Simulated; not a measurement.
# Bands of NiH

```
CELL_PARAMETERS angstrom
0.00000 1.83867 1.83867
1.83867 0.00000 1.83867
1.83867 1.83867 0.00000
ATOMIC_POSITIONS crystal
Ni 0.00000 0.00000 0.00000
H 0.50000 0.50000 0.50000
```

Atom numbers follow the list: Ni1, H2.

The cell is the one relaxed in the Materials Project (mp-24719), not relaxed further here; entries there can be hypothetical.

Spin polarisation is left out, and whether a magnetic state lies lower isn't shown here.

These are results of an electronic-structure code, DFT, LDA, all-electron LAPW, scalar-relativistic, not measurements.

Sampling and basis: a Γ-centred 15×15×15 k mesh, Fermi–Dirac smearing of 0.05 eV, basis error target 0.5 meV/atom, no spin polarisation.

Points in fractions of the reciprocal vectors of this cell: Γ (0, 0, 0), X (0.5, 0, 0.5), U (0.625, 0.25, 0.625), K (0.375, 0.375, 0.75), L (0.5, 0.5, 0.5), W (0.5, 0.25, 0.75). The path joins them by straight lines in the order Γ–X–U–K–Γ–L–W–X; legs that retrace an earlier one aren't tabulated. Energies are in eV from the Fermi level.

(1) Metal or insulator at this level of theory?

(2) Tabulate bands 5 to 12, counted from the lowest band of the run, along the path.

Results:

(1) No gap opens: metallic or semimetallic.

(2) 
| k (1/Å) | point | band 5 | band 6 | band 7 | band 8 | band 9 | band 10 | band 11 | band 12 |
| --- | --- | --- | --- | --- | --- | --- | --- | --- | --- |
| 0.00 | Γ | -12.51 | -2.11 | -2.11 | -2.11 | -1.25 | -1.25 | 15.16 | 21.22 |
| 0.43 |  | -11.83 | -2.37 | -1.92 | -1.92 | -1.55 | -1.16 | 12.75 | 18.63 |
| 0.85 |  | -10.05 | -2.98 | -2.13 | -1.37 | -1.37 | -0.93 | 9.97 | 14.92 |
| 1.28 |  | -8.27 | -3.56 | -1.59 | -0.70 | -0.65 | -0.65 | 6.87 | 12.04 |
| 1.71 | X | -7.75 | -3.78 | -0.60 | -0.27 | -0.27 | 0.33 | 3.87 | 10.91 |
| 1.86 |  | -7.70 | -3.76 | -0.73 | -0.65 | -0.29 | 0.88 | 3.83 | 9.94 |
| 2.01 |  | -7.54 | -3.70 | -1.30 | -0.79 | -0.33 | 1.73 | 3.67 | 8.31 |
| 2.16 |  | -7.31 | -3.63 | -1.80 | -0.99 | -0.41 | 2.69 | 3.30 | 6.92 |
| 2.31 | U | -7.05 | -3.60 | -2.20 | -1.21 | -0.51 | 2.62 | 3.74 | 6.10 |
| 2.57 |  | -6.92 | -3.49 | -2.54 | -1.40 | -0.48 | 2.20 | 4.40 | 6.34 |
| 2.84 |  | -6.86 | -3.31 | -2.84 | -1.51 | -0.44 | 2.05 | 4.60 | 7.09 |
| 3.10 |  | -6.92 | -3.49 | -2.54 | -1.40 | -0.48 | 2.20 | 4.40 | 6.34 |
| 3.36 | K | -7.05 | -3.60 | -2.20 | -1.21 | -0.51 | 2.62 | 3.74 | 6.10 |
| 3.81 |  | -7.23 | -3.50 | -2.86 | -1.74 | -0.95 | 0.50 | 6.16 | 7.44 |
| 4.27 |  | -9.63 | -2.79 | -2.51 | -1.78 | -1.49 | -0.54 | 8.28 | 11.92 |
| 4.72 |  | -11.74 | -2.36 | -2.00 | -1.94 | -1.46 | -1.19 | 12.09 | 17.08 |
| 5.17 | Γ | -12.51 | -2.11 | -2.11 | -2.11 | -1.25 | -1.25 | 15.16 | 21.22 |
| 5.54 |  | -11.99 | -2.28 | -2.01 | -2.01 | -1.31 | -1.31 | 12.72 | 18.69 |
| 5.91 |  | -10.51 | -2.78 | -2.03 | -2.03 | -1.14 | -1.14 | 8.57 | 15.73 |
| 6.28 |  | -8.31 | -3.74 | -2.26 | -2.26 | -0.71 | -0.71 | 5.14 | 13.66 |
| 6.65 | L | -6.41 | -5.03 | -2.37 | -2.37 | -0.50 | -0.50 | 3.79 | 12.91 |
| 6.95 |  | -6.50 | -4.76 | -2.38 | -2.22 | -0.52 | -0.27 | 3.83 | 12.05 |
| 7.26 |  | -6.70 | -4.07 | -2.56 | -1.83 | -0.55 | 0.59 | 4.01 | 9.72 |
| 7.56 |  | -6.86 | -3.31 | -2.84 | -1.51 | -0.44 | 2.05 | 4.60 | 7.09 |
| 7.86 | W | -6.92 | -2.96 | -2.96 | -1.49 | -0.27 | 3.31 | 5.41 | 5.41 |
| 8.07 |  | -7.06 | -3.34 | -2.45 | -1.33 | -0.27 | 3.40 | 3.88 | 7.04 |
| 8.29 |  | -7.37 | -3.59 | -1.79 | -0.98 | -0.27 | 2.46 | 3.60 | 8.70 |
| 8.50 |  | -7.65 | -3.74 | -0.99 | -0.70 | -0.27 | 1.20 | 3.79 | 9.96 |
| 8.71 | X | -7.75 | -3.78 | -0.60 | -0.27 | -0.27 | 0.33 | 3.87 | 10.91 |

The run behind this (2 atoms in its input) took 23 s of wall time on one thread (processor not recorded). The program was a development build.
